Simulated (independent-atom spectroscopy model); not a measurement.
## Photoelectron survey of Hf₂Be₁₇

Material: Hf₂Be₁₇, density 4.822 g/cm³ (from a DFT-relaxed cell). Peak areas are calculated for a homogeneous solid (computed cross sections, dipole angular factors, TPP-2M paths, tabulated binding energies of the elements, no chemical shifts). The TPP-2M gap parameter is set to 0, which shortens the paths if the solid is an insulator. Listed are full shells bound by more than 14 eV, with kinetic energy above 150 eV and area above 1 % of the strongest (a doublet is listed only if both partners pass the cuts on binding and kinetic energy, and then whole if its stronger partner passes 1 %); Auger lines and the 2s levels of N, O and F are left out, and shallow levels are bands in real solids.

Conditions: photon energy 1253.6 eV, 45° between source and analyser.

| binding energy (eV) | assignment | relative intensity |
| --- | --- | --- |
| 14.2 | Hf 4f7/2 | 69.5 |
| 15.9 | Hf 4f5/2 | 54.6 |
| 29.9 | Hf 5p3/2 | 8.1 |
| 38.0 | Hf 5p1/2 | 3.6 |
| 64.2 | Hf 5s | 3.7 |
| 111.5 | Be 1s | 21.6 |
| 211.5 | Hf 4d5/2 | 100.0 |
| 220.0 | Hf 4d3/2 | 68.6 |
| 380.7 | Hf 4p3/2 | 44.3 |
| 438.2 | Hf 4p1/2 | 16.7 |
| 538.0 | Hf 4s | 12.8 |
